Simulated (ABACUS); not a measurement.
**SnAs under changes of volume**

One of the cells (22.918 Å³/atom); the others are scaled copies at fixed shape and fractional positions:

```
Sn As
1.0
     0.00000    2.84050    2.84050
     2.84050    0.00000    2.84050
     2.84050    2.84050    0.00000
Sn As
1 1
Cartesian
  0.0000 0.0000 0.0000
  2.8405 2.8405 2.8405
```

```yaml
Program: ABACUS 3.10.1
Functional: PBE
Potentials_or_basis: PseudoDojo NC SR 0.4.1 PBE standard
Cutoff: 1361 eV
Density_cutoff: 5442 eV
Basis: DZP LCAO (the cutoffs set its grid)
k_mesh: 8 × 8 × 8
Occupations: fermi-dirac, width 0.05 eV
Spin: no spin polarisation
```

```csv
volume (Å³/atom),energy over the lowest point (meV/atom),pressure (GPa)
21.543,?,?
22.002,76.33,9.9
22.460,51.08,7.9
22.918,31.33,6.0
23.377,16.52,4.4
23.835,6.31,2.9
24.294,0.00,1.5
```

What does the run at 21.543 Å³/atom give?

Energy over the lowest point 107.78 meV/atom; pressure 12.3 GPa.

Worked out: A Birch-Murnaghan fit of order 3 (a polynomial in V^(-2/3)) to the other rows has its minimum at 24.89 Å³/atom, just outside them, with B0 = V·E''(V) = 60 GPa and B' = 4.7. It gives 107.86 meV/atom at 21.543 Å³/atom, against the run's 107.78, and -dE/dV = 12.2 GPa, against 12.3.

Energies are extrapolated to zero smearing.

Caveats: the atomic orbitals were generated for these runs and aren't a published set; the basis of atomic orbitals isn't converged, which shifts pressures, moduli and gaps.

Timing: 7 timed runs behind this (PBE equation of state; inputs of 2 atoms) needed 3.7 to 4.8 s of wall time each (median 4.4 s), on 4 MPI ranks of AMD EPYC 7B13 (Zen 3). Launch command: `OMP_NUM_THREADS=1 mpirun -np 4 abacus > log`. The hosts were shared with other jobs, which can slow a run.
